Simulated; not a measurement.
## How NbH2 stores the work of compression

Method: DFT PBE, scalar-relativistic, plane waves, PAW. (420 eV cutoff, 16×16×16 k-mesh, Gaussian smearing of 0.10 eV, no spin polarisation)

Starting point, cell and atoms relaxed:

```
Nb H
1.0
     0.00000    2.27993    2.27993
     2.27993    0.00000    2.27993
     2.27993    2.27993    0.00000
Nb H
1 2
Direct
  0.00000 0.00000 0.00000
  0.25000 0.25000 0.25000
  0.75000 0.75000 0.75000
```

Cell and atoms were relaxed at each target pressure within the start's symmetry (Fm-3m), at zero temperature; other phases can be more stable under pressure. H = E + PV with P the target; E is the free energy at the smearing used, whose derivative the pressure is, per atom and counted from zero pressure.

| P (GPa) | V (Å³/atom) | E − E0 (meV) | H − H0 (meV) |
| --- | --- | --- | --- |
| 0 | 7.901 | 0.0 | 0.0 |
| 2 | 7.816 | 0.5 | 98.1 |
| 5 | 7.691 | 3.2 | 243.3 |
| 10 | 7.512 | 11.6 | 480.5 |
| 20 | 7.201 | 40.4 | 939.3 |
| 40 | 6.724 | 128.2 | 1806.8 |

Problem. Thermodynamics gives dH/dP = V along a relaxed path. Integrate V over P by the trapezoid rule and compare with the computed enthalpies.

Solution. With 1 eV/Å³ = 160.22 GPa, each step adds the mean volume times ΔP / 160.22:
```csv
P (GPa),∫V dP (meV),H − H0 (meV),difference (meV)
2,98.1,98.1,0.0
5,243.3,243.3,0.0
10,480.5,480.5,0.0
20,939.7,939.3,0.4
40,1808.8,1806.8,1.9
```

V(P) curves upward, so the trapezoid rule runs high; integrating a smooth curve through the same points puts that excess at about 2.0 meV at 40 GPa, against the 1.9 meV found.

Problem. At 40 GPa, how much of the enthalpy change is stored energy and how much is the PV term?

Solution. E rises by 128 meV/atom and PV is 40 × 6.724 / 160.22 = 1679 meV/atom, so PV makes 93 % of ΔH. So between rival structures at high pressure a small difference in volume can outweigh the difference in energy: 1 % of this volume is worth 16.8 meV/atom at this pressure.

Problem. What bulk modulus do the lowest pressures give?

Solution. From the pressures that the runs reached, -2.03 GPa (7.993 Å³) and 1.98 GPa (7.816 Å³), B = −ΔP/Δln V = 4.01 / 0.0224 = 178 GPa, a mean over that range.

Cost: 7 of the runs behind this (inputs of 3 atoms) needed 3.1 to 13 s of wall time each (median 11 s), on 1 to 4 threads of Arm Neoverse V1 (where recorded). For example: PBE cell relaxation, 3.1 s on 4 threads. Some hosts were shared, so the times are rough. The program was a development build.
